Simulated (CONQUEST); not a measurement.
Crystal: GaP.

```xyz
4
Lattice="3.8541 0.0000 0.0000 0.0000 3.8541 0.0000 0.0000 0.0000 5.4505" Properties=species:S:1:pos:R:3 pbc="T T T"
Ga    0.0000    0.0000    0.0000
Ga    1.9270    1.9270    2.7252
P     0.0000    1.9270    1.3626
P     1.9270    0.0000    4.0879
```

Base run:

```yaml
Program: CONQUEST 1.3
Functional: PBE
Potentials_or_basis: PseudoDojo NC PBE, DZP, grid cutoff 120 Ha
k_mesh: 7 × 7 × 5
Occupations: fermi-dirac, width 0.05 eV
Spin: no spin polarisation
```

Its results: band gap on the k mesh 1.54 eV; pressure 3.4 GPa.

Q: After a change of settings the same cell gave: band gap on the k mesh 1.81 eV; pressure 5.0 GPa. Which change was it?
A. potentials or basis from PseudoDojo NC PBE, DZP, grid cutoff 120 Ha to PseudoDojo NC PBE, SZP, grid cutoff 120 Ha; k mesh from 7 × 7 × 5 to 5 × 5 × 4
B. potentials or basis from PseudoDojo NC PBE, DZP, grid cutoff 120 Ha to PseudoDojo NC PBE, SZP, grid cutoff 120 Ha; k mesh from 7 × 7 × 5 to 9 × 9 × 6
C. potentials or basis from PseudoDojo NC PBE, DZP, grid cutoff 120 Ha to PseudoDojo NC PBE, DZ, grid cutoff 120 Ha
D. potentials or basis from PseudoDojo NC PBE, DZP, grid cutoff 120 Ha to PseudoDojo NC PBE, SZP, grid cutoff 120 Ha; k mesh from 7 × 7 × 5 to 6 × 6 × 4

A: C.

Caveats: the box holds several primitive cells, so bands are folded and the points are those of the box's own zone; an odd mesh through Γ misses points on the zone boundary, where band edges often lie; the basis of atomic orbitals isn't converged, which shifts pressures, moduli and gaps; the atomic basis is small (some runs); the run breaks the cell's symmetry a little (some runs).

Run times: 8 timed runs behind this (PBE single point) needed 19 to 55 s of wall time each (median 25 s), on one thread of various Intel Xeon processors. Launch command: `Conquest`. The hosts were shared with other jobs.
